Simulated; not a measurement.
Crystal: Ta2O5.

```
Ta O
1.0
     3.40078    0.00000    0.00000
    -0.00806    3.86025    0.00000
    -0.69986   -0.10829    8.18171
Ta O
2 5
Direct
  0.51129 0.99623 0.53826
  0.90726 0.00856 0.98015
  0.58029 0.00034 0.77399
  0.98289 0.98619 0.43012
  0.47247 0.00858 0.10143
  0.49368 0.49348 0.54791
  0.99212 0.50661 0.95813
```

The cell comes from a database or a generator and needn't be the stable form of this composition.

```yaml
Program: an electronic-structure code
Task: relaxation of cell and atoms
Functional: BLYP
Potentials_or_basis: built-in PAW
Cutoff: "420 eV (not typed: the program's choice for these potentials)"
k_mesh: 8 × 7 × 4
Occupations: fermi-dirac, width 0.05 eV
Spin: no spin polarisation
```

At the start: volume 15.34 Å³/atom.

Q: How do energy, volume and symmetry change on relaxing?

A: It ends after 26 steps and the volume is 14.46 Å³/atom (-5.8 %); space group C2/m (No. 12, to 0.05 Å).

Step by step:
```tsv
step	energy change (eV)	largest force (eV/Å)	volume (Å³)
1	0.0000	0.2062	107.41
2	-0.0376	0.2908	111.09
3	-0.0658	0.3853	111.70
4	-0.1191	0.6886	112.53
5	-0.1996	0.6350	109.74
6	-0.3407	0.7864	105.24
7	-0.5803	0.8081	101.66
8	-0.6955	0.5293	97.67
9	-0.6996	0.5353	101.59
10	-0.7729	0.0722	100.42
11	-0.7758	0.0209	100.15
12	-0.7758	0.0213	100.15
13	-0.7759	0.0070	100.14
14	-0.7759	0.0091	100.15
15	-0.7760	0.0410	100.15
16	-0.7762	0.0439	100.18
17	-0.7790	0.0052	100.32
18	-0.7788	0.0019	100.38
19	-0.9015	0.0107	100.38
20	-0.9139	0.1271	101.68
21	-0.9205	0.0428	101.11
22	-0.9206	0.0244	101.13
23	-0.9206	0.0004	101.14
24	-0.9259	0.0012	101.14
25	-0.9259	0.0006	101.19
26	-0.9261	0.0006	101.19
```

Final structure:
```cif
data_structure
_symmetry_space_group_name_H-M 'P 1'
_symmetry_Int_Tables_number 1
_cell_length_a 3.8852
_cell_length_b 3.9379
_cell_length_c 6.8906
_cell_angle_alpha 89.691
_cell_angle_beta 106.293
_cell_angle_gamma 89.995
_cell_volume 101.19
loop_
_atom_site_label
_atom_site_type_symbol
_atom_site_fract_x
_atom_site_fract_y
_atom_site_fract_z
_atom_site_occupancy
Ta1 Ta 0.56020 0.03135 0.47107 1
Ta2 Ta 0.85122 0.96865 0.05179 1
O1 O 0.70571 0.00000 0.76143 1
O2 O 0.02040 0.00170 0.39147 1
O3 O 0.39103 0.99830 0.13139 1
O4 O 0.55768 0.50649 0.46706 1
O5 O 0.85375 0.49351 0.05580 1
```

Caveat: the plane-wave basis is chosen anew once the cell has moved, so the energies of steps on either side of that aren't comparable; the pressure holds a Pulay correction of +0.7 GPa for the finite cutoff; the PAW data sets come from PBE, with cores solved anew for the run's functional, which leaves a small shift of forces and pressure.

Time and hardware: a run of the BLYP cell relaxation behind this (7 atoms in its input) took 4.7 min of wall time on 4 threads of Arm Neoverse V2, with a peak memory of 0.65 GiB. The command was `dft run input.yaml --threads 4 --pin off --max-ram 11264MiB --backend cpu --events-out ev --progress --plain --runs-dir out`. The host was shared, and the program was a development build.
